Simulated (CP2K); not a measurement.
Runs of CP2K 2026.2 on Ge. It takes space group Fd-3m (No. 227, cubic). The conventional cell has a = 5.658 Å, b = 5.658 Å, c = 5.658 Å, α = 90.00°, β = 90.00°, γ = 90.00°. Ge (site symmetry -43m) is surrounded by 4 Ge at 2.45 Å. 

```tsv
task	level	potentials or basis	cell	smearing	k points reduced by the point group	NGRIDS	basis sets	potentials	hirshfeld SHAPE_FUNCTION	gap on the mesh (eV)	pressure (GPa)	relaxed volume (Å³/atom)
atomic charges	r2SCAN	POTENTIAL_UZH Ge GTH-SCAN-q4; TZVP-MOLOPT-SCAN-GTH basis	as given	gaussian 0.05 eV	yes	5	Ge TZVP-MOLOPT-SCAN-GTH-q4	Ge GTH-SCAN-q4 of POTENTIAL_UZH	GAUSSIAN	(b)	(a)	-
single point	PBE	POTENTIAL_UZH Ge GTH-PBE-q4; TZVP-MOLOPT-PBE-GTH basis	as given	gaussian 0.029 eV	yes	5	Ge TZVP-MOLOPT-PBE-GTH-q4	Ge GTH-PBE-q4 of POTENTIAL_UZH	-	0.04	3.9	-
single point	PBE	POTENTIAL_UZH Ge GTH-PBE-q4; TZVP-MOLOPT-PBE-GTH basis	as given	gaussian 0.03 eV	yes	5	Ge TZVP-MOLOPT-PBE-GTH-q4	Ge GTH-PBE-q4 of POTENTIAL_UZH	-	0.04	3.9	-
relaxation of cell and atoms	BLYP+D4	GTH_POTENTIALS Ge GTH-BLYP-q4; TZVP-MOLOPT-PBE-GTH basis	relaxed	fermi-dirac 0.05 eV	-	4	Ge TZVP-MOLOPT-PBE-GTH-q4	Ge GTH-BLYP-q4 of GTH_POTENTIALS	-	0.09	0.0	22.59
relaxation of cell and atoms	BLYP+D3(BJ)	GTH_POTENTIALS Ge GTH-BLYP-q4; TZVP-MOLOPT-PBE-GTH basis	relaxed	fermi-dirac 0.05 eV	-	4	Ge TZVP-MOLOPT-PBE-GTH-q4	Ge GTH-BLYP-q4 of GTH_POTENTIALS	-	0.17	0.0	22.40
```

Alike in all rows: no spin polarisation; k mesh 8 × 8 × 8.

Task: Estimate the missing entries.

Result: (a) -3.0; (b) 0.48.

Caveats: the basis of atomic orbitals isn't converged, which shifts pressures, moduli and gaps; the potentials were made for another functional, which shifts forces and pressure (some runs); the run breaks the cell's symmetry a little (some runs).

A k mesh can miss the band edges, and the runs leave out spin-orbit coupling on Ge.

Timing: 5 timed runs behind this (inputs of 2 atoms) took 8.8 to 32 s of wall time each (median 30 s), on one thread of AMD EPYC 9R45 (Zen 5) or Arm Neoverse V1. For example: PBE single point (2 runs), 8.8 to 9.6 s each; BLYP+D3(BJ) cell relaxation, 30 s; BLYP+D4 cell relaxation, 30 s. Launch command of the longest: `OMP_NUM_THREADS=1 cp2k.psmp -i ge_charges.inp -o ge_charges.out`. The times give a sense of scale, and aren't a controlled comparison. The hosts were shared with other jobs.
